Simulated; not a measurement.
Input, command and steps of a relaxation.

```yaml
crystal:
  lattice:
    - [1.7480525159, 1.0092385906, 5.7609096629]
    - [-1.7480525159, 1.0092385906, 5.7609096629]
    - [0.0, -2.0184771813, 5.7609096629]
  atoms:
    - { symbol: Co, position: [0.0, 0.0, 0.0], spin: 2.75 }
    - { symbol: Cl, position: [0.256132539, 0.256132539, 0.256132539], spin: 0.2 }
    - { symbol: Cl, position: [0.743867461, 0.743867461, 0.743867461], spin: 0.2 }
basis:
  ecutwfc: 420
kpoints:
  mp_grid: { grid: [12, 12, 12] }
hamiltonian:
  xc: pbe
  dispersion: d3bj
scf:
  occupations: { method: gaussian, width: 0.02 }
output:
  forces: true
  stress: true
  eigenvalues: true
  populations: true
magnetization:
  spin_polarized: true
relax:
  adjacent_minimum: "off"
  f_tol: 0.005
  max_steps: 80
  cell: { stress_tol: 0.05 }
```

```bash
dft run input.yaml --threads 1 --pin off --max-ram 2560MiB --backend cpu --events-out ev --progress --plain --runs-dir out
```

Method: DFT PBE+D3(BJ), scalar-relativistic, plane waves, PAW.

Of 4 frames 3 are shown, positions in Å and forces in eV/Å; the SCF threshold varies from step to step. Steps run on the plane waves of an earlier cell, with a Pulay correction in the pressure. The basis is chosen afresh for the last frame, the zero of the energies, and at times for earlier ones too; energy and pressure step there, also at an unchanged geometry.

```xyz
3
Lattice="1.7481 1.0092 5.7609 -1.7481 1.0092 5.7609 0.0000 -2.0185 5.7609" Properties=species:S:1:pos:R:3:forces:R:3 pbc="T T T" step=1 free_energy_over_end_meV_per_atom=0.02 pressure_GPa=0.08
Co    0.0000    0.0000    0.0000    0.0000    0.0000    0.0000
Cl    0.0000    0.0000    4.4267    0.0000    0.0000    0.0017
Cl    0.0000    0.0000   12.8561    0.0000    0.0000   -0.0017
3
Lattice="1.7497 1.0102 5.7666 -1.7497 1.0102 5.7666 0.0000 -2.0204 5.7666" Properties=species:S:1:pos:R:3:forces:R:3 pbc="T T T" step=2 free_energy_over_end_meV_per_atom=0.02 pressure_GPa=0.04
Co    0.0000    0.0000    0.0000    0.0000    0.0000    0.0000
Cl    0.0000    0.0000    4.4347    0.0000    0.0000   -0.0081
Cl    0.0000    0.0000   12.8651    0.0000    0.0000    0.0081
3
Lattice="1.7500 1.0103 5.7658 -1.7500 1.0103 5.7658 0.0000 -2.0207 5.7658" Properties=species:S:1:pos:R:3:forces:R:3 pbc="T T T" step=4 free_energy_over_end_meV_per_atom=0.00 pressure_GPa=-0.02
Co    0.0000    0.0000    0.0000    0.0000    0.0000    0.0000
Cl    0.0000    0.0000    4.4328    0.0000    0.0000    0.0027
Cl    0.0000    0.0000   12.8646    0.0000    0.0000   -0.0027
```

Time: 110 s on 1 thread of Arm Neoverse V2 (shared host), peak memory 0.63 GiB.

The cell holds one magnetic atom, so it can only be ferromagnetic; an antiferromagnetic order may lie lower. An atom lies near a switch of its D3 coefficient C6 between reference coordination numbers, so the dispersion energy changes steeply there and can make or shift the minimum.